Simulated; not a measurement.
SbPt:

```
Pt Sb
1.0
     4.12000    0.00000    0.00000
    -2.06000    3.56802    0.00000
     0.00000    0.00000    5.47000
Pt Sb
2 2
Direct
  0.00000 0.00000 0.50000
  0.00000 0.00000 0.00000
  0.66667 0.33333 0.75000
  0.33333 0.66667 0.25000
```

Program: an electronic-structure code. Alike in all runs: task single point; level HSE06 form with a typed share of exact exchange; potentials or basis built-in PAW; no spin polarisation; cell as given; k mesh 4 × 4 × 3; cutoff (eV) 420; smearing fermi-dirac 0.05 eV; the mesh is coarse, so values aren't converged.

Q: Order these runs on this cell by their pressure, lowest first.
A. screening (1/Å) 0.6; share of exact exchange 0.25
B. screening (1/Å) 0.2; share of exact exchange 0.25
C. screening (1/Å) 0.2; share of exact exchange 0.3
D. screening (1/Å) 0.2; share of exact exchange 0.5
E. screening (1/Å) 0.2; share of exact exchange 0.4

A: D (-1.8 GPa), E (0.3 GPa), C (2.8 GPa), B (4.3 GPa), A (7.1 GPa).

Caveats: all runs use coarse meshes; the PAW data sets come from PBE, with cores solved anew for the run's functional, which leaves a small shift of forces and pressure; the thresholds are loose for stress.

Time and hardware: 5 timed runs behind this (inputs of 4 atoms) took 37 to 44 s of wall time each (median 40 s), on 2 threads of Intel Xeon at 2.7 GHz. Launch command: `dft run input.yaml --threads 2 --pin off --max-ram 5632MiB --backend cpu --events-out ev --progress --plain --runs-dir out`. The hosts were shared with other jobs. The program was a development build.
